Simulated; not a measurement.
Structure search for YSi2

Theory: DFT PBE, scalar-relativistic, plane waves, PAW. All cells share a 420 eV cutoff and Γ-centred k meshes spaced at most about 0.3 Å⁻¹ (about 0.25 or finer for metals, 2π included). No spin polarisation.

Formation energies are uncorrected and refer to the elements' standard structures at the same level.

These are static total energies at zero pressure. Larger cells and other orderings weren't all tried, so the list isn't exhaustive.

Invented guesses and database cells were relaxed alike, and ends that match in structure were merged. ΔE counts from the first row. Coordination counts Si atoms around Y (those within 1.25 times the shortest such distance or 1.15 times the sum of covalent radii, 1.27 where that leaves under three; a plus sign parts nearer from farther groups). The ends were matched against large subsets of the Crystallography Open Database and the Materials Project, so a missing match doesn't prove that a structure is unreported.

```
#                              reached from    type and space group  atoms  Å³/atom  coordination  ΔE (meV/atom)  gap on mesh (eV)  in databases                               checks
1                a cell as deposited in COD  AlB2, P6/mmm (No. 191)      3     19.2          Y 12              0              0.00           COD  no imaginary mode on a 2×2×2 q mesh
2  Th2Ag type (I4/mcm), changed on relaxing        P4/mmm (No. 123)      3     21.2           Y 8            169              0.00      no match                                    -
3                       Cu2Sb type (P4/nmm)        P4/nmm (No. 129)      6     19.4         Y 9+1            251              0.00      no match                                    -
```

The lowest: Space group P6/mmm (No. 191), hexagonal, a = 4.099 Å, c = 3.964 Å. Around Y lie 12 Si at 3.09 Å; Si is surrounded by 3 Si at 2.37 Å and 6 Y at 3.09 Å. Its energy over the elements is −0.54 eV/atom. It is a structure that the Crystallography Open Database (COD) lists.

```cif
data_structure
_symmetry_space_group_name_H-M 'P6/mmm'
_symmetry_Int_Tables_number 191
_cell_length_a 4.0987
_cell_length_b 4.0987
_cell_length_c 3.9638
_cell_angle_alpha 90.000
_cell_angle_beta 90.000
_cell_angle_gamma 120.000
_cell_volume 57.67
loop_
_atom_site_label
_atom_site_type_symbol
_atom_site_symmetry_multiplicity
_atom_site_Wyckoff_symbol
_atom_site_fract_x
_atom_site_fract_y
_atom_site_fract_z
_atom_site_occupancy
Y1 Y 1 a 0.00000 0.00000 0.00000 1
Si1 Si 2 d 0.33333 0.66667 0.50000 1
```

The second: Space group P4/mmm (No. 123), tetragonal, a = 3.749 Å, c = 4.531 Å. Around Y lie 8 Si at 2.94 Å; Si is surrounded by 4 Si at 2.65 Å and 4 Y at 2.94 Å. Counting Si atoms around Y, the first has Y 12 and the second has Y 8. The first holds Si–Si nets (shortest 2.37 Å); in the second the shortest Si–Si distance is 2.65 Å, near bonding range too. Cells relaxed within their symmetry can be saddle points. Some candidate types were left out of the draw beforehand, so a known form may be missing.
